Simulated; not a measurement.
Crystal: MnSe.

```
Se Mn
1.0
     0.00000    2.73429    2.73429
     2.73429    0.00000    2.73429
     2.73429    2.73429    0.00000
Se Mn
1 1
Direct
  0.50000 0.50000 0.50000
  0.00000 0.00000 0.00000
```

The cell is a database's computed one.

| Property | Result |
| --- | --- |
| Program | unnamed code |
| Task | relaxation of cell and atoms |
| Functional | PBEsol |
| Potentials or basis | all-electron LAPW, scalar-relativistic |
| Basis error allowed | 0.001 eV/atom |
| k mesh | 8 × 8 × 8 |
| Occupations | fermi-dirac, width 0.05 eV |
| Spin | collinear spin, ferromagnetic start |
| Starting moments | [0.0, 4.0] μB |

At the start: volume 20.44 Å³/atom.

Q: Where does the relaxation end?

A: Over 5 steps the energy falls by 42.5 meV/atom and the volume is 18.35 Å³/atom (-10.2 %); space group Fm-3m (No. 225, to 0.05 Å); moment 4.53 μB per cell.

Step by step:
| step | energy change (eV) | largest force (eV/Å) | volume (Å³) |
| --- | --- | --- | --- |
| 1 | 0.0000 | 0.0000 | 40.89 |
| 2 | -0.0834 | 0.0000 | 36.11 |
| 3 | -0.0850 | 0.0000 | 36.65 |
| 4 | -0.0850 | 0.0000 | 36.71 |
| 5 | -0.0850 | 0.0000 | 36.71 |

Final structure:
```xyz
2
Lattice="0.0000 2.6378 2.6378 2.6378 0.0000 2.6378 2.6378 2.6378 0.0000" Properties=species:S:1:pos:R:3 pbc="T T T"
Se    2.6378    2.6378    2.6378
Mn    0.0000    0.0000    0.0000
```

Caveat: a cell with one magnetic atom can't hold antiferromagnetic order, which such compounds often take.

The PBEsol cell relaxation behind this (2 atoms in its input) took 36 s on 2 threads of Arm Neoverse V2, with a peak memory of 0.4 GiB. The command was `dft run input.yaml --threads 2 --pin off --max-ram 6144MiB --backend cpu --events-out ev --progress --plain --runs-dir out`. The host was shared, so the time is rough. The program was a development build.
